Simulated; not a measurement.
## Where the states of Ca3GeN lie

```cif
data_structure
_symmetry_space_group_name_H-M 'Pm-3m'
_symmetry_Int_Tables_number 221
_cell_length_a 4.7573
_cell_length_b 4.7573
_cell_length_c 4.7573
_cell_angle_alpha 90.000
_cell_angle_beta 90.000
_cell_angle_gamma 90.000
_cell_volume 107.67
loop_
_atom_site_label
_atom_site_type_symbol
_atom_site_symmetry_multiplicity
_atom_site_Wyckoff_symbol
_atom_site_fract_x
_atom_site_fract_y
_atom_site_fract_z
_atom_site_occupancy
Ca1 Ca 3 c 0.00000 0.50000 0.50000 1
Ge1 Ge 1 a 0.00000 0.00000 0.00000 1
N1 N 1 b 0.50000 0.50000 0.50000 1
```

The runs use the primitive cell with vectors (4.757, 0.000, 0.000), (0.000, 4.757, 0.000), (0.000, 0.000, 4.757) Å, to which the k mesh refers.

The cell is COD entry 1527231, as deposited and not checked against the literature; nothing was relaxed.

All numbers below come from DFT, PBE, all-electron LAPW, scalar-relativistic.

Settings: a Γ-centred 5×5×5 k mesh, Fermi–Dirac smearing of 0.02 eV, basis error target 1 meV/atom, no spin polarisation.

States per eV and cell, averaged over 0.4 eV, from -2.6 to 3.6 eV, with energies (bin centres) from the Fermi level; empty bins are left out. 

```json
{"E (eV)": "-2.5", "total": "0.67"}
{"E (eV)": "-2.1", "total": "5.53"}
{"E (eV)": "-1.7", "total": "2.93"}
{"E (eV)": "-1.3", "total": "2.93"}
{"E (eV)": "-0.9", "total": "7.04"}
{"E (eV)": "-0.5", "total": "4.90"}
{"E (eV)": "-0.1", "total": "4.65"}
{"E (eV)": "0.3", "total": "1.13"}
{"E (eV)": "0.7", "total": "0.20"}
{"E (eV)": "1.1", "total": "0.01"}
{"E (eV)": "1.5", "total": "0.18"}
{"E (eV)": "1.9", "total": "0.51"}
{"E (eV)": "2.3", "total": "1.34"}
{"E (eV)": "2.7", "total": "3.07"}
{"E (eV)": "3.1", "total": "6.98"}
{"E (eV)": "3.5", "total": "5.68"}
```

The run behind this (5 atoms in its input) took 18 s (wall time) on 2 threads (processor not recorded). The program was a development build.
